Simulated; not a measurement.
## EuSe under changes of volume

One of the cells (26.920 Å³/atom); the others are scaled copies at fixed shape and fractional positions:

```xyz
2
Lattice="3.7760 0.0000 0.0000 0.0000 3.7760 0.0000 0.0000 0.0000 3.7760" Properties=species:S:1:pos:R:3 pbc="T T T"
Eu    0.0000    0.0000    0.0000
Se    1.8880    1.8880    1.8880
```

The cell comes from a database or a generator and needn't be the stable form of this composition.

| Quantity | Value |
| --- | --- |
| Program | unnamed code |
| Functional | PBE |
| Potentials or basis | built-in PAW |
| Cutoff | 420 eV (not typed: the program's choice for these potentials) |
| k mesh | 7 × 7 × 7 |
| Occupations | fermi-dirac, width 0.05 eV |
| Spin | collinear spin, ferromagnetic start |
| Starting moments | [7.0, 0.0] μB |

| volume (Å³/atom) | energy over the lowest point (meV/atom) | pressure (GPa) |
| --- | --- | --- |
| 25.305 | 2.51 | 1.3 |
| 25.843 | 0.00 | 0.2 |
| 26.382 | 0.87 | -0.7 |
| 26.920 | 4.72 | -1.6 |
| 27.458 | ? | ? |
| 27.997 | 20.43 | -3.0 |
| 28.535 | 31.73 | -3.7 |

What does the run at 27.458 Å³/atom give?

Energy over the lowest point 11.34 meV/atom; pressure -2.3 GPa.

Worked out: A Birch-Murnaghan fit of order 3 (a polynomial in V^(-2/3)) to the other rows has its minimum at 25.97 Å³/atom with B0 = V·E''(V) = 47 GPa and B' = 3.9. It gives 11.33 meV/atom at 27.458 Å³/atom, against the run's 11.34, and -dE/dV = -2.3 GPa, against -2.3.

Energies are extrapolated to zero smearing.

Caveats: a cell with one magnetic atom can't hold antiferromagnetic order, which such compounds often take; without U or exact exchange the f levels are misplaced, which can close gaps and shift moments and volumes.

Run times: 7 timed runs behind this (PBE single point; inputs of 2 atoms) took 3.3 to 4 s of wall time each (median 3.5 s), on 2 threads of Arm Neoverse V2. Launch command: `dft run input.yaml --threads 2 --pin off --max-ram 5120MiB --backend cpu --events-out ev --progress --plain --runs-dir out`. The hosts were shared with other jobs. The program was a development build.
